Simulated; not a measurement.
# Au (Im-3m): further runs

Aim: see how the results for Au move with the level of theory and the settings. Levels: PBEsol+D4, RPBE+D3(BJ), RPBE+D4. Tasks: relaxation of cell and atoms.

All numbers are computed with an electronic-structure code; they aren't measurements. Logs are shortened: lines on timing, memory, paths and dates and some standing lists are left out, and cuts for length are marked.

### Step 1. Starting point

The structure is cubic, space group Im-3m (No. 229). Conventional cell: a = 3.315 Å, b = 3.315 Å, c = 3.315 Å, α = 90.00°, β = 90.00°, γ = 90.00°. Au (site symmetry m-3m) is surrounded by 8 Au at 2.87 Å.

This isn't the form of Au at room conditions, which is fcc.

### Step 2. Relaxation of cell and atoms, PBEsol+D4

Input file input.yaml:

```yaml
crystal:
  lattice:
    - [-1.657269, 1.657269, 1.657269]
    - [1.657269, -1.657269, 1.657269]
    - [1.657269, 1.657269, -1.657269]
  atoms:
    - { symbol: Au, position: [0.0, 0.0, 0.0] }
hamiltonian:
  xc: pbesol
  pseudopotentials: { kind: paw }
  dispersion: d4
kpoints:
  mp_grid: { grid: [11, 11, 11] }
scf:
  occupations: { method: fermi_dirac, width: 0.05 }
output:
  forces: true
  stress: true
  eigenvalues: true
relax:
  f_tol: 0.01
  max_steps: 40
  cell: { stress_tol: 0.05 }
```

Potentials or basis: built-in PAW.

Command:

```sh
$ dft run input.yaml --threads 2 --pin off --max-ram 5632MiB --backend cpu --events-out ev --progress --plain --runs-dir out
```

Standard output:

```text
Warning: RAYON_NUM_THREADS=2 ignored (pool sized by the plan → 2); use --threads N
Engine: dft, aarch64-unknown-linux-gnu
Pseudopotentials: kind: paw
Pseudopotential: Au, paw, valence charge 19, recommended cutoff 420 eV (normal), Au.paw
Functional definition: PBEsol
  exchange = pbesol_x
  correlation = pbesol_c
Crystal: 1 atoms, lattice volume = 18.207 Å³
Basis set: ecut = 420 eV, 369 PW (Γ), exchange–correlation on 40×40×40 points (8 copies of the dense FFT grid, shifted against one another)
Bands: 14, of which v1, the nominal top of the filled ones, is band 10 counted from 1 (9 counted from 0)
Symmetry: 48 space group operations
Space group: Im-3m (ITA 229), of the structure as read, at distance tolerance 2.6e-5 Å
k-points: 56 of 1331
Non-local potential: Au, projectors of the file, l = 0: 3, l = 1: 2, l = 2: 2, l = 3: 1
PAW form: soft (Blöchl's): semilocal exchange-correlation on the pseudo side does not see the compensation charge
PAW frozen core: Au, regenerated for the run's functional, and the local potential with it (the file was generated under x = pbe(κ = 0.804, μ = 0.2195149727645171), c = pbe(β = 0.06672455060314922))
PAW one-centre angular grid: Au, 590 points (default); XC on 64 Gauss nodes
Initial density: superposition of atomic densities (neutral atoms: chi_scale 0, normalization atom), corrected by the library's trained network
Initial wavefunctions: pseudopotential atomic-orbital guess
Functional: x = pbesol(κ = 0.804, μ = 0.12345679012345678), c = pbesol(β = 0.046)
SCF iter   1: F=—  HF=-13007.412885 eV  |F-HF|=—  |Δ(HF+E_count)|=         —  Δρ=5.63e-3  dr2=5.38e-3  ethr=1.77e-3  ⟨swp⟩=4.5  Hψ=3933  notcnv=0
preconditioner: auto → Kerker (q_TF=auto, 2.748 Å⁻¹)  [metal: Δε(μ)=0.027 eV  Ē_g=15.444 eV  σ=0.050 eV  W_gap=0.13  n_scr=12 (ndim 8)  ℏωp=28.9 eV  f_vac=0.000  D(μ)=0.84/eV (n_scr^D=12)]
SCF iter   2: F=—  HF=-13007.411700 eV  |F-HF|=—  |Δ(HF+E_count)|=   1.19e-3  Δρ=2.41e-3  dr2=9.03e-4  ethr=2.83e-5  ⟨swp⟩=1.3  Hψ=1251  notcnv=0
SCF iter   3: F=—  HF=-13007.411468 eV  |F-HF|=—  |Δ(HF+E_count)|=   2.33e-4  Δρ=5.22e-4  dr2=2.06e-5  ethr=4.75e-6  ⟨swp⟩=2.2  Hψ=1018  notcnv=0
SCF iter   4: F=—  HF=-13007.411464 eV  |F-HF|=—  |Δ(HF+E_count)|=   3.27e-6  Δρ=6.67e-5  dr2=4.98e-7  ethr=1.08e-7  ⟨swp⟩=2.2  Hψ=1057  notcnv=0
iter 5 did not close the SCF: its close was put off for the readings that it lacked (scf_convergence_deferred on its scf_iter line)
SCF iter   5: F=-13007.411464 eV  HF=-13007.411464 eV  |F-HF|=3.71e-9  |Δ(HF+E_count)|=   9.05e-8  Δρ=1.29e-5  dr2=1.50e-8  ethr=2.62e-9  ⟨swp⟩=2.3  Hψ=1054  notcnv=0
SCF iter   6: F=-13007.411464 eV  HF=-13007.411464 eV  |F-HF|=7.02e-10  |Δ(HF+E_count)|=   5.26e-9  Δρ=2.96e-6  dr2=1.29e-9  ethr=7.91e-11  ⟨swp⟩=2.0  Hψ=2582  notcnv=0
SCF 1 converged in 6 iterations: F = -13007.411464 eV  dr2 = 1.29e-9
relax step   1: F+E_penalty+E_count = -13007.41146450 eV  Δ(F+E_penalty+E_count) = +0.000e0 eV  max|allowed force component| = 0.000e0 eV/Å  Δτ_max = 0.0000 Å  P = -11.953 GPa  Ω = 18.207 Å³  (6 SCF iters, dr2 threshold 1.00e-7 eV, accepted)
Crystal: 1 atoms, lattice volume = 15.672 Å³
Basis set: ecut = 420 eV, 321 PW (Γ), exchange–correlation on 40×40×40 points (8 copies of the dense FFT grid, shifted against one another)
[... 43 lines left out ...]
SCF iter   2: F=—  HF=-13007.471150 eV  |F-HF|=—  |Δ(HF+E_count)|=   1.61e-7  Δρ=1.04e-4  dr2=2.85e-7  ethr=5.85e-9  ⟨swp⟩=2.0  Hψ=1315  notcnv=0
SCF iter   3: F=—  HF=-13007.471150 eV  |F-HF|=—  |Δ(HF+E_count)|=   1.02e-7  Δρ=1.02e-5  dr2=3.35e-9  ethr=1.50e-9  ⟨swp⟩=3.0  Hψ=1318  notcnv=0
SCF iter   4: F=—  HF=-13007.471150 eV  |F-HF|=—  |Δ(HF+E_count)|=   2.07e-9  Δρ=1.17e-6  dr2=1.18e-10  ethr=1.76e-11  ⟨swp⟩=2.7  Hψ=1159  notcnv=0
SCF iter   5: F=-13007.471150 eV  HF=-13007.471150 eV  |F-HF|=0.00e0  |Δ(HF+E_count)|=  4.18e-11  Δρ=1.79e-7  dr2=4.63e-12  ethr=1.00e-12  ⟨swp⟩=5.1  Hψ=2946  notcnv=0
SCF 6 converged in 5 iterations: F = -13007.471150 eV  dr2 = 4.63e-12
relax step   6: F+E_penalty+E_count = -13007.47115001 eV  Δ(F+E_penalty+E_count) = +4.431e-4 eV  max|allowed force component| = 0.000e0 eV/Å  Δτ_max = 0.0000 Å  P = +0.012 GPa  Ω = 16.753 Å³  stress off target by 1.20e-2 GPa  SCF on the basis re-selected at this cell (its energy is not comparable with the rows above)  (5 SCF iters)
basis re-selected at this cell: Δ(F+E_penalty+E_count) = +4.431e-4 eV, ΔP = +0.011 GPa vs the last step (what re-selecting the basis moved, of the pressure what is left beyond the Pulay correction that the steps carried, after the strain that the cell walked since its last selection, with what the two solves' SCF thresholds leave and, on support functions, any second-order correction that the steps lacked; it is no measure of the basis error at this ecutwfc). This SCF's stress stands 1.20e-2 GPa from its target on what of the cell is left free (relax.cell.stress_tol is 5.00e-2 GPa) and its largest allowed force component is 0.00e0 eV/Å (relax.f_tol is 1.00e-2 eV/Å): within both
SCF converged after 5 iterations
Free energy (F): -13007.471150 eV
Harris-Foulkes:  -13007.471150 eV  (|F-HF|=0.00e0)
Internal energy: -13007.466194 eV  (E = F + TS)
E sigma→0 (E₀):  -13007.468672 eV
Entropy (-TS):   -0.004956 eV (-4.956 meV/atom)
Fermi energy:    20.770807 eV
--- Per-component energies (eV) ---
  E_band       = -202.917065
  E_kinetic    = 605.186622
  E_local      = -1679.862426  (includes V_loc(G=0)·N_el)
  E_nonlocal   = 77.506863
  E_hartree    = 716.394898
  E_xc         = -226.864586
  E_vxc        = -274.985598  (∫ρ·V_xc dr)
  E_paw        = -9565.690915  (= ΣΔE_a)
  E_vpaw       = -363.553818  (= ΣTr[D̂ρ^β])
  E_aug_tail   = 0.001404  (compensation charges beyond the density's cutoff)
  E_ewald      = -2934.044582
  E_disp       = -0.402951  (pairwise vdW)
  E_core_change = 0.309479  (= ΣΔE_core)
  E_smearing   = -0.004956  (= −TS)
  E_closure    = 0.000000  (closes the sum)
  Σ components = -13007.471150   (vs F -13007.471150, Δ=0.00e0)
--- Forces (eV/Å), atoms counted from 1 ---
  atom   1  Au     0.00000000    -0.00000000     0.00000000
  max |Σ_I F_I| component: 8.63e-32 eV/Å
--- Stress (GPa, compression-positive) ---
        0.011986      -0.000000      -0.000000
        0.000000       0.011986      -0.000000
       -0.000000       0.000000       0.011986
  P = ⅓ Tr σ = 0.0120 GPa (0.120 kbar)
--- Band table (eV; the first three rows and the last of 56) ---
  k-point 0: bands = ["-84.6421", "-35.9301", "-35.9301", "-35.9301", "10.8227", "15.9747", "15.9747", "15.9747", "17.9856", "17.9856", "37.3273", "37.3273", "37.3273", "45.5419"]
  k-point 1: bands = ["-84.6410", "-35.9497", "-35.9372", "-35.9299", "11.1314", "15.8742", "15.9809", "16.1975", "17.8687", "17.9933", "37.2860", "37.3869", "37.7281", "42.9771"]
  k-point 2: bands = ["-84.6379", "-36.0020", "-35.9562", "-35.9293", "11.9807", "15.6144", "15.9930", "16.8337", "17.6800", "18.0217", "35.8089", "36.9025", "38.8446", "41.1209"]
  k-point 55: bands = ["-84.6160", "-36.1147", "-36.1122", "-36.1122", "13.9939", "14.0202", "18.9961", "18.9961", "19.1208", "26.0767", "27.5828", "27.5828", "31.7715", "37.0432"]
--- Relaxed structure (5 steps of the walk, 5 accepted, 1 SCFs on fresh bases) ---
  F+E_penalty+E_count = -13007.47115001 eV   max|allowed force component| = 0.000e0 eV/Å   (the final SCF, on the basis selected at the relaxed cell)
  cell:  # Å, volume = 16.7528 Å³
    - [-1.6119152997900867, 1.6119152997900867, 1.6119152997900867]
    - [1.6119152997900867, -1.6119152997900867, 1.6119152997900867]
    - [1.6119152997900867, 1.6119152997900867, -1.6119152997900867]
  atoms:
    - { symbol: Au, position: [0.0, 0.0, 0.0] }
```

It took 4.1 s on 2 threads of Arm Neoverse V1, shared host; peak memory 0.27 GiB.

Results:

- Free energy: -13007.4712 eV
- Relaxed volume: 16.75 Å³/atom
- Relaxed cell: a = 2.792 Å, b = 2.792 Å, c = 2.792 Å, α = 109.47°, β = 109.47°, γ = 109.47°
- Space group after relaxing (to 0.05 Å): Im-3m (No. 229)
- Energy gained by relaxing: 59.7 meV/atom
- Ionic steps: 6
- Pressure after relaxing: 0.0 GPa
- Band gap on the k mesh: none (metal or under the smearing width)

The path:
```csv
step,energy change (eV),largest force (eV/Å),volume (Å³)
1,0.0000,0.0000,18.21
2,-0.0137,0.0000,15.67
3,-0.0583,0.0000,16.99
4,-0.0601,0.0000,16.79
5,-0.0601,0.0000,16.75
6,-0.0597,0.0000,16.75
```

Final structure:
```
CELL_PARAMETERS angstrom
-1.61192 1.61192 1.61192
1.61192 -1.61192 1.61192
1.61192 1.61192 -1.61192
ATOMIC_POSITIONS crystal
Au 0.00000 0.00000 0.00000
```

Levels at points of the mesh, in eV from the Fermi level:
| k point | band 6 | band 7 | band 8 | band 9 | band 10 | band 11 | band 12 | band 13 | band 14 |
| --- | --- | --- | --- | --- | --- | --- | --- | --- | --- |
| (0.00, 0.00, 0.00) | -4.80 | -4.80 | -4.80 | -2.79 | -2.79 | 16.56 | 16.56 | 16.56 | 24.77 |

Caveat: the plane-wave basis is chosen anew once the cell has moved, so the energies of steps on either side of that aren't comparable; pairwise dispersion overbinds metals, which lowers pressure and volume; the PAW data sets come from PBE, with cores solved anew for the run's functional, which leaves a small shift of forces and pressure. The run has no spin-orbit coupling, so splittings on Au are missing.

### Step 3. Relaxation of cell and atoms, RPBE+D3(BJ)

input.yaml, as its differences from that of step 2:

```diff
@@ -8,5 +8,5 @@
 hamiltonian:
-  xc: pbesol
+  xc: rpbe
   pseudopotentials: { kind: paw }
-  dispersion: d4
+  dispersion: d3bj
 kpoints:
```

Potentials or basis: built-in PAW.

Command:

```sh
$ dft run input.yaml --threads 2 --pin off --max-ram 5632MiB --backend cpu --events-out ev --progress --plain --runs-dir out
```

Standard output:

```text
Warning: RAYON_NUM_THREADS=2 ignored (pool sized by the plan → 2); use --threads N
[... 3 set-up lines as earlier in the session ...]
Functional definition: RPBE
  parameter kappa = 0.804
  parameter beta = 0.06672455060314922
  exchange = rpbe_x(kappa = kappa, mu = beta*pi^2/3)
  correlation = pbe_c(beta = beta)
Crystal: 1 atoms, lattice volume = 18.207 Å³
Basis set: ecut = 420 eV, 369 PW (Γ), exchange–correlation on 40×40×40 points (8 copies of the dense FFT grid, shifted against one another)
Bands: 14, of which v1, the nominal top of the filled ones, is band 10 counted from 1 (9 counted from 0)
[... 2 set-up lines as earlier in the session ...]
k-points: 56 of 1331
[... 91 lines left out ...]
  E_core_change = -0.047204  (= ΣΔE_core)
  E_smearing   = -0.003658  (= −TS)
  E_closure    = -0.000000  (closes the sum)
  Σ components = -13167.118250   (vs F -13167.118250, Δ=0.00e0)
--- Forces (eV/Å), atoms counted from 1 ---
  atom   1  Au    -0.00000000    -0.00000000    -0.00000000
  max |Σ_I F_I| component: 1.64e-32 eV/Å
--- Stress (GPa, compression-positive) ---
        0.014174       0.000000       0.000000
        0.000000       0.014174      -0.000000
       -0.000000      -0.000000       0.014174
  P = ⅓ Tr σ = 0.0142 GPa (0.142 kbar)
--- Band table (eV; the first three rows and the last of 56) ---
  k-point 0: bands = ["-81.3564", "-32.6801", "-32.6801", "-32.6801", "13.3102", "18.9199", "18.9199", "18.9199", "21.2917", "21.2917", "40.9801", "40.9801", "40.9801", "50.9645"]
  k-point 1: bands = ["-81.3543", "-32.7105", "-32.6908", "-32.6798", "13.6530", "18.7975", "18.9242", "19.1835", "21.1454", "21.3011", "41.0908", "41.1124", "41.4574", "48.0049"]
  k-point 2: bands = ["-81.3487", "-32.7916", "-32.7196", "-32.6791", "14.5848", "18.4831", "18.9280", "19.9380", "20.9172", "21.3370", "40.2205", "40.7779", "42.7978", "46.2200"]
  k-point 55: bands = ["-81.3097", "-32.9614", "-32.9572", "-32.9572", "16.5041", "16.5384", "22.5330", "22.5330", "22.6922", "30.0169", "31.5438", "31.5438", "36.9879", "42.0409"]
--- Relaxed structure (5 steps of the walk, 5 accepted, 1 SCFs on fresh bases) ---
  F+E_penalty+E_count = -13167.11824965 eV   max|allowed force component| = 0.000e0 eV/Å   (the final SCF, on the basis selected at the relaxed cell)
  cell:  # Å, volume = 14.9695 Å³
    - [-1.55256377449799, 1.55256377449799, 1.55256377449799]
    - [1.55256377449799, -1.55256377449799, 1.55256377449799]
    - [1.55256377449799, 1.55256377449799, -1.55256377449799]
  atoms:
    - { symbol: Au, position: [0.0, 0.0, 0.0] }
```

Wall time 3.5 s (2 threads of Arm Neoverse V1, shared host); peak memory 0.27 GiB.

What came out:

- Free energy: -13167.1182 eV
- Relaxed volume: 14.97 Å³/atom
- Relaxed cell: a = 2.689 Å, b = 2.689 Å, c = 2.689 Å, α = 109.47°, β = 109.47°, γ = 109.47°
- Space group after relaxing (to 0.05 Å): Im-3m (No. 229)
- Energy gained by relaxing: 424.8 meV/atom
- Ionic steps: 6
- Pressure after relaxing: 0.0 GPa
- Band gap on the k mesh: none (metal or under the smearing width)

The path:
| step | energy change (eV) | largest force (eV/Å) | volume (Å³) |
| --- | --- | --- | --- |
| 1 | 0.0000 | 0.0000 | 18.21 |
| 2 | -0.3982 | 0.0000 | 15.67 |
| 3 | -0.4148 | 0.0000 | 14.55 |
| 4 | -0.4262 | 0.0000 | 14.97 |
| 5 | -0.4262 | 0.0000 | 14.97 |
| 6 | -0.4248 | 0.0000 | 14.97 |

Final structure:
```yaml
crystal:
  lattice:
    - [-1.55256, 1.55256, 1.55256]
    - [1.55256, -1.55256, 1.55256]
    - [1.55256, 1.55256, -1.55256]
  atoms:
    - { symbol: Au, position: [0.00000, 0.00000, 0.00000] }
```

Caveat: the volume moved by over 15 %; the plane-wave basis is chosen anew once the cell has moved, so the energies of steps on either side of that aren't comparable; pairwise dispersion overbinds metals, which lowers pressure and volume; the PAW data sets come from PBE, with cores solved anew for the run's functional, which leaves a small shift of forces and pressure. Spin-orbit coupling is left out, which matters for the levels of Au.

### Step 4. Relaxation of cell and atoms, RPBE+D4

input.yaml, as its differences from that of step 3:

```diff
@@ -10,3 +10,3 @@
   pseudopotentials: { kind: paw }
-  dispersion: d3bj
+  dispersion: d4
 kpoints:
```

Command:

```sh
$ dft run input.yaml --threads 2 --pin off --max-ram 5632MiB --backend cpu --events-out ev --progress --plain --runs-dir out
```

Run time: 3.6 s. Hardware: 2 threads of Arm Neoverse V1, shared host; peak memory 0.28 GiB.

The run converged. Its results:

```
Free energy                            : -13164.7056 eV
Relaxed volume                         : 17.29 Å³/atom
Relaxed cell                           : a = 2.822 Å, b = 2.822 Å, c = 2.822 Å, α = 109.47°, β = 109.47°, γ = 109.47°
Space group after relaxing (to 0.05 Å) : Im-3m (No. 229)
Energy gained by relaxing              : 20.6 meV/atom
Ionic steps                            : 4
Pressure after relaxing                : 0.0 GPa
Band gap on the k mesh                 : none (metal or under the smearing width)
```

The path:
| step | energy change (eV) | largest force (eV/Å) | volume (Å³) |
| --- | --- | --- | --- |
| 1 | 0.0000 | 0.0000 | 18.21 |
| 2 | -0.0200 | 0.0000 | 17.48 |
| 3 | -0.0210 | 0.0000 | 17.29 |
| 4 | -0.0206 | 0.0000 | 17.29 |

Final structure:
```
CELL_PARAMETERS angstrom
-1.62910 1.62910 1.62910
1.62910 -1.62910 1.62910
1.62910 1.62910 -1.62910
ATOMIC_POSITIONS crystal
Au 0.00000 0.00000 0.00000
```

Levels at points of the mesh, in eV from the Fermi level:
```
           k point  band 5  band 6  band 7  band 8  band 9  band 10  band 11  band 12  band 13  band 14
(0.00, 0.00, 0.00)   -9.56   -4.68   -4.68   -4.68   -2.79    -2.79    16.58    16.58    16.58    24.26
```

Caveat: the plane-wave basis is chosen anew once the cell has moved, so the energies of steps on either side of that aren't comparable; pairwise dispersion overbinds metals, which lowers pressure and volume; the PAW data sets come from PBE, with cores solved anew for the run's functional, which leaves a small shift of forces and pressure. Spin-orbit coupling is left out, which matters for the levels of Au.

### Step 5. The runs side by side

```csv
level,gap on the mesh (eV),pressure (GPa),relaxed volume (Å³/atom)
PBEsol+D4,none,0.0,16.75
RPBE+D3(BJ),none,0.0,14.97
RPBE+D4,none,0.0,17.29
```

Alike in all rows: task relaxation of cell and atoms; potentials or basis built-in PAW; no spin polarisation; cell relaxed; k mesh 11 × 11 × 11; cutoff (eV) 420; smearing fermi-dirac 0.05 eV.

Caveats: the plane-wave basis is chosen anew once the cell has moved, so the energies of steps on either side of that aren't comparable; pairwise dispersion overbinds metals, which lowers pressure and volume; the PAW data sets come from PBE, with cores solved anew for the run's functional, which leaves a small shift of forces and pressure; the volume moved by over 15 % (some runs).

Total energies depend on the potentials used, so only differences within one code and one set of settings carry meaning.
